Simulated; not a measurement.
CaHg2 and CaBi2: one element swapped

```yaml
crystal:
  lattice:
    - [4.43144, 0.00000, 0.00000]
    - [2.21572, -8.05197, 0.00000]
    - [0.00000, 0.00000, -4.35190]
  atoms:
    - { symbol: Ca, position: [0.09740, 0.80520, 0.75000] }
    - { symbol: Ca, position: [0.90260, 0.19480, 0.25000] }
    - { symbol: Hg, position: [0.43420, 0.13160, 0.75000] }
    - { symbol: Hg, position: [0.56580, 0.86840, 0.25000] }
    - { symbol: Hg, position: [0.74490, 0.51020, 0.75000] }
    - { symbol: Hg, position: [0.25510, 0.48980, 0.25000] }
```

Computed with plane-wave PAW DFT: PBE, 420 eV cutoff, 8×8×8 Γ-centred mesh, fermi-dirac occupations of width 0.100 eV. Spin: none. Single points at fixed atoms.

Now every Hg is replaced by Bi on the same fractional sites, and the cell goes from 25.88 to 30.73 Å³ an atom (a = 4.693 Å, b = 8.844 Å, c = 4.609 Å, α = 90.00°, β = 90.00°, γ = 74.61°; 8×8×7 Γ-centred mesh, methfessel-paxton occupations of width 0.205 eV).

Question: How do gap, charges, pressure and binding respond?

Answer: The runs give:

```csv
quantity,CaHg2,CaBi2
pressure (GPa),2.5,1.0
formation energy (eV/atom),-0.391,-0.545
```

Mean Bader charges in e: Hg -0.66 becomes Bi -0.64; Ca +1.32 → +1.29. Bi is about as electronegative as Hg (Pauling 2.02 against 2.00), and the charges barely move. Neither shows a clear gap on its mesh. At these unrelaxed cells the formation energy of CaBi2 is the lower, by 0.15 eV an atom.

Origins: CaHg2, a known structure type with other elements put in, at an estimated volume; CaBi2, a database entry at a slightly scaled volume. An invented cell need not be a known compound.

Caveats: atoms and cells are not relaxed; wide smearing; pressure is positive in compression; a dash marks a value that doesn't apply or isn't given.

Time and hardware: of two timed runs behind this (inputs of 6 atoms), the shorter needed 65 s of wall time and the longer 2.3 min, on one thread (processor not recorded). The program was a development build.
